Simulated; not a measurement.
**TiNi under changes of volume**

One of the cells (13.340 Å³/atom); the others are scaled copies at fixed shape and fractional positions:

```
Ni Ti
1.0
     2.98807    0.00000    0.00000
     0.00000    2.98807    0.00000
     0.00000    0.00000    2.98807
Ni Ti
1 1
Cartesian
  0.0000 0.0000 0.0000
  1.4940 1.4940 1.4940
```

The cell comes from a database or a generator and needn't be the stable form of this composition.

| Property | Result |
| --- | --- |
| Program | unnamed code |
| Functional | r2SCAN |
| Potentials or basis | all-electron LAPW, scalar-relativistic |
| Cutoff | 280 eV (chosen from the basis error) |
| Basis error allowed | 0.001 eV/atom |
| k mesh | 9 × 9 × 9 |
| Occupations | fermi-dirac, width 0.05 eV |
| Spin | collinear spin, ferromagnetic start |
| Starting moments | [1.0, 1.0] μB |

```tsv
volume (Å³/atom)	energy over the lowest point (meV/atom)	pressure (GPa)	moment (μB per cell)
12.539	31.09	12.4	0.41
12.806	?	?	?
13.073	3.68	4.0	0.55
13.340	0.00	0.4	0.58
13.606	2.17	-2.9	0.61
13.873	9.55	-5.8	0.66
14.140	21.46	-8.4	0.70
```

Question: What does the run at 12.806 Å³/atom give?

Answer: Energy over the lowest point 13.84 meV/atom; pressure 8.1 GPa; moment 0.51 μB per cell.

Worked out: A Birch-Murnaghan fit of order 3 (a polynomial in V^(-2/3)) to the other rows has its minimum at 13.37 Å³/atom with B0 = V·E''(V) = 172 GPa and B' = 4.6. It gives 13.75 meV/atom at 12.806 Å³/atom, against the run's 13.84, and -dE/dV = 8.2 GPa, against 8.1. A parabola through the other rows of the moment, of slope 0.218 μB per Å³/atom there, gives 0.48 μB, against the run's 0.51.

Energies are extrapolated to zero smearing.

Timing: 7 timed runs behind this (r2SCAN single point; inputs of 2 atoms) took 17 to 21 s of wall time each (median 19 s), on 2 threads of Intel Xeon 6975P-C (Granite Rapids). Launch command: `dft run input.yaml --threads 2 --pin off --max-ram 6144MiB --backend cpu --events-out ev --progress --plain --runs-dir out`. The hosts were shared with other jobs. The program was a development build.
